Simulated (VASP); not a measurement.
The system is ScPt.

```
Sc Pt
1.0
     3.28943    0.00000    0.00000
     0.00000    3.28943    0.00000
     0.00000    0.00000    3.28943
Sc Pt
1 1
Direct
  0.50000 0.50000 0.50000
  0.00000 0.00000 0.00000
```

The cell comes from a database or a generator and needn't be the stable form of this composition.

| Item | Value |
| --- | --- |
| Program | VASP 6.6.1 |
| Task | relaxation of cell and atoms |
| Functional | PBEsol |
| Potentials or basis | VASP PAW PBE potentials, release 64 (Sc_sv, Pt) |
| Cutoff | 580 eV |
| k mesh | 12 × 12 × 12 |
| Occupations | gaussian, width 0.1 eV |
| Spin | no spin polarisation |

At the start: pressure -3.5 GPa; volume 17.80 Å³/atom.

**Question.** How do energy, volume and symmetry change on relaxing?

**Answer.** Over 3 steps the energy falls by 4.8 meV/atom and the volume is 17.37 Å³/atom (-2.4 %); space group Pm-3m (No. 221, to 0.05 Å).

Step by step:
```csv
step,energy change (eV),largest force (eV/Å),pressure (GPa),volume (Å³)
1,0.0000,0.0000,-3.53,35.59
2,0.0085,0.0000,5.35,33.61
3,-0.0097,0.0000,-0.03,34.74
```

Final structure:
```
CELL_PARAMETERS angstrom
3.26294 0.00000 0.00000
0.00000 3.26294 0.00000
0.00000 0.00000 3.26294
ATOMIC_POSITIONS crystal
Sc 0.50000 0.50000 0.50000
Pt 0.00000 0.00000 0.00000
```

Caveat: the PAW data sets were made with another functional, which shifts forces and pressure a little.

The PBEsol cell relaxation behind this (2 atoms in its input) took 66 s of wall time on one MPI rank of AMD EPYC 9R14 (Zen 4). The command was `mpirun -np 1 vasp_std > vasp.out`. The host was shared with other jobs, which can slow a run.
